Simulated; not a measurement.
A 6-atom cell of RbOH (P2_1/m) from a materials database, relaxed with r2SCAN in a plane-wave code. The symmetry is P2_1/m (No. 11, monoclinic); conventional cell a = 4.156 Å, b = 4.180 Å, c = 5.966 Å, β = 103.6°, 16.79 Å³ an atom. Rb is surrounded by 6 O at 2.79–3.30 Å and 1 H at 2.79 Å; H is surrounded by 1 O at 0.96 Å and 1 Rb at 2.79 Å; O is surrounded by 1 H at 0.96 Å and 6 Rb at 2.79–3.30 Å.

The axes x, y and z are those of this cell:
```
CELL_PARAMETERS angstrom
4.15638 0.00000 0.01568
0.00000 4.18015 0.00000
-1.42689 0.00000 5.79279
ATOMIC_POSITIONS crystal
Rb 0.17468 0.25000 0.28763
Rb 0.82532 0.75000 0.71237
H 0.47628 0.25000 0.91677
H 0.52372 0.75000 0.08323
O 0.32295 0.25000 0.76817
O 0.67705 0.75000 0.23183
```

Unstrained: The PBE gap is indirect, 3.317 eV (B to Γ), below the direct gap of 3.372 eV at Γ. r2SCAN gives an indirect gap of 3.911 eV, from B to Γ; the least direct gap is 3.969 eV at Γ. The HSE06 gap is indirect, 4.936 eV (B to Γ), below the direct gap of 4.998 eV at Γ. Meshes: PBE 6×6×4, r2SCAN 6×6×4, HSE06 4×4×4. Strains are changes of length per length, and xy shears are angles. After each strain the atoms were relaxed again with r2SCAN within the symmetry that the strain leaves, so tilts or polar shifts that break it weren't tested; points keep the names that they have in the unstrained zone. The values are computed, spin-unpolarised, and not measurements.

Question: Apply isotropic +5.85 % on every length. How far does the gap move, against the unstrained cell?

Answer: PBE: the gap goes from 3.317 to 2.881 eV (-0.436 eV). r2SCAN: the gap goes from 3.911 to 3.430 eV (-0.481 eV). HSE06: the gap goes from 4.936 to 4.436 eV (-0.500 eV). The r2SCAN energy rises by 25.7 meV an atom.

Question: Apply xy shear, engineering strain (angle) +5.8 %. How far does the gap move, against the unstrained cell?

Answer: PBE: the gap goes from 3.317 to 3.294 eV (-0.023 eV). r2SCAN: the gap goes from 3.911 to 3.886 eV (-0.025 eV). HSE06: the gap goes from 4.936 to 4.913 eV (-0.023 eV). The r2SCAN energy rises by 3.8 meV an atom.

Question: Estimate what isotropic -2.46 % on every length does to the gap.

Answer: PBE: the gap goes from 3.317 to 3.545 eV (+0.228 eV). r2SCAN: the gap goes from 3.911 to 4.161 eV (+0.250 eV). HSE06: the gap goes from 4.936 to 5.190 eV (+0.254 eV). The r2SCAN energy rises by 6.8 meV an atom.

The meshes of the hybrids are coarse, so their gaps aren't converged to the digits shown.

Wall-clock times with 6 atoms in the input: PBE single point (4 runs), 3 to 4.5 s each; r2SCAN single point (4 runs), 6.8 to 9.9 s each; HSE06 single point (4 runs), 50 to 72 s each. They ran on 4 threads of Arm Neoverse V1. Launch command: `dft run input.yaml --threads 4 --pin off --max-ram 4608MiB --backend cpu --events-out ev --progress --plain --runs-dir out`. This isn't a like-for-like benchmark. The hosts were shared with other jobs. The program was a development build.
